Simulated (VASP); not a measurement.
The system is ZrOs.

```
CELL_PARAMETERS angstrom
3.26300 0.00000 0.00000
0.00000 3.26300 0.00000
0.00000 0.00000 3.26300
ATOMIC_POSITIONS crystal
Os 0.00000 0.00000 0.00000
Zr 0.50000 0.50000 0.50000
```

- Program: VASP 6.6.1
- Task: relaxation of cell and atoms
- Functional: LDA
- Potentials or basis: VASP PAW LDA potentials, release 64 (Os_pv, Zr_sv)
- Cutoff: 600 eV
- k mesh: 8 × 8 × 8
- Occupations: gaussian, width 0.1 eV
- Spin: no spin polarisation

At the start: pressure -6.8 GPa; volume 17.37 Å³/atom.

Q: How do energy, volume and symmetry change on relaxing?

A: Over 3 steps the energy falls by 11.6 meV/atom and the volume is 16.81 Å³/atom (-3.2 %); space group Pm-3m (No. 221, to 0.05 Å).

The path:
```csv
step,energy change (eV),largest force (eV/Å),pressure (GPa),volume (Å³)
1,0.0000,0.0000,-6.84,34.74
2,-0.0174,0.0000,-3.55,34.19
3,-0.0232,0.0000,0.12,33.63
```

Final structure:
```xyz
2
Lattice="3.2278 0.0000 0.0000 0.0000 3.2278 0.0000 0.0000 0.0000 3.2278" Properties=species:S:1:pos:R:3 pbc="T T T"
Os    0.0000    0.0000    0.0000
Zr    1.6139    1.6139    1.6139
```

The LDA cell relaxation behind this (2 atoms in its input) took 2.8 min of wall time on one MPI rank of Intel Xeon Platinum 8488C (Sapphire Rapids). The host was shared with other jobs, which can slow a run.
